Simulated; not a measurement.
# Structures of TiAl₂: which is lowest?

Plane-wave DFT with scalar-relativistic PAW potentials, cutoff 420 eV, Γ-centred meshes chosen by cell and gap, Gaussian smearing with energies taken to zero width. Every cell was relaxed (cell and atoms) in a run of its own, within the symmetry of its start. Functional: PBE.

Relaxed structures (starts from databases or built by putting these elements on another compound's sites):
A. Fddd, 6 atoms in the computed cell, a = 5.205 Å, b = 8.226 Å, c = 9.345 Å; sites (symmetry × multiplicity) Ti 222 × 8, Al .2. × 16; start: built
B. I4_1/amd, 12 atoms in the computed cell, a = 3.969 Å, c = 24.308 Å; sites (symmetry × multiplicity) Ti 2mm. × 8, Al 2mm. × 8 + 2mm. × 8; start: database
C. R-3m, 3 atoms in the computed cell, a = 2.919 Å, c = 20.204 Å; sites (symmetry × multiplicity) Ti -3m × 3, Al 3m × 6; start: built
D. Cmmm, 6 atoms in the computed cell, a = 3.933 Å, b = 12.150 Å, c = 4.008 Å; sites (symmetry × multiplicity) Ti m2m × 4, Al m2m × 4 + mmm × 2 + mmm × 2; start: database

Problem. Rank them by energy. Could pressure change the order?

Solution.
```tsv
structure	group	E − E(lowest) (meV/atom)	V (Å³/atom)	gap on mesh (eV)
B	I4_1/amd	0.0	15.95	0.00
D	Cmmm	3.7	15.96	0.00
C	R-3m	229	16.57	0.00
A	Fddd	261	16.67	0.00
```

B and D are level within the 5 meV/atom that separate runs leave open. The two lowest differ in volume by under 3 %, too little for a first-order estimate of what pressure does to that pair (other pairs aren't weighed here). Other structures may lie lower than all of these, and vibrations aren't counted.

Run times: 4 timed runs behind this (PBE cell relaxation; inputs of 3 to 12 atoms) took 42 s to 3.1 min of wall time each, on 1 to 2 threads of Intel Xeon 6975P-C (Granite Rapids) or Intel Xeon Platinum 8375C (Ice Lake). Launch command of the longest: `dft run input.yaml --threads 2 --pin off --max-ram 5120MiB --backend cpu --events-out ev --progress --plain --runs-dir out`. The hosts were shared, so the times are rough. The program was a development build.
